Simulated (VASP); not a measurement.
CaMg2Bi2:

```
Ca Mg Bi
1.0
     4.73000    0.00000    0.00000
    -2.36500    4.09630    0.00000
     0.00000    0.00000    7.68000
Ca Mg Bi
1 2 2
Direct
  0.00000 0.00000 0.00000
  0.33333 0.66667 0.62990
  0.66667 0.33333 0.37010
  0.33333 0.66667 0.24220
  0.66667 0.33333 0.75780
```

* Program: VASP 6.6.1
* Task: relaxation of cell and atoms
* Functional: LDA
* Potentials or basis: VASP PAW LDA potentials, release 64 (Ca_sv, Mg, Bi_d)
* Cutoff: 600 eV
* k mesh: 9 × 9 × 4
* Occupations: gaussian, width 0.03 eV
* Spin: no spin polarisation

At the start: pressure -1.8 GPa; volume 29.76 Å³/atom.

Task: How do energy, volume and symmetry change on relaxing?

Result: Over 8 steps the energy falls by 9.8 meV/atom and the volume is 28.27 Å³/atom (-5.0 %); space group P-3m1 (No. 164, to 0.05 Å).

The path:
```
step  energy change (eV)  largest force (eV/Å)  pressure (GPa)  volume (Å³)
   1              0.0000                0.0798           -1.82       148.80
   2             -0.0412                0.1822            0.15       141.64
   3             -0.0413                0.1771            0.03       141.97
   4             -0.0445                0.1357            0.03       141.84
   5             -0.0485                0.0475            0.00       141.54
   6             -0.0490                0.0129            0.01       141.40
   7             -0.0490                0.0128           -0.01       141.41
   8             -0.0490                0.0066            0.01       141.36
```

Final structure:
```yaml
crystal:
  lattice:
    - [4.67301, 0.00000, 0.00000]
    - [-2.33650, 4.04694, 0.00000]
    - [0.00000, 0.00000, 7.47476]
  atoms:
    - { symbol: Ca, position: [0.00000, 0.00000, 0.00000] }
    - { symbol: Mg, position: [0.33333, 0.66667, 0.63020] }
    - { symbol: Mg, position: [0.66667, 0.33333, 0.36980] }
    - { symbol: Bi, position: [0.33333, 0.66667, 0.23685] }
    - { symbol: Bi, position: [0.66667, 0.33333, 0.76315] }
```

Time and hardware: the LDA cell relaxation behind this (5 atoms in its input) took 13 min (wall time) on one MPI rank of Intel Xeon Platinum 8259CL (Skylake/Cascade Lake). The command was `mpirun -np 1 vasp_std > vasp.out`. The host was shared with other jobs, which can slow a run.
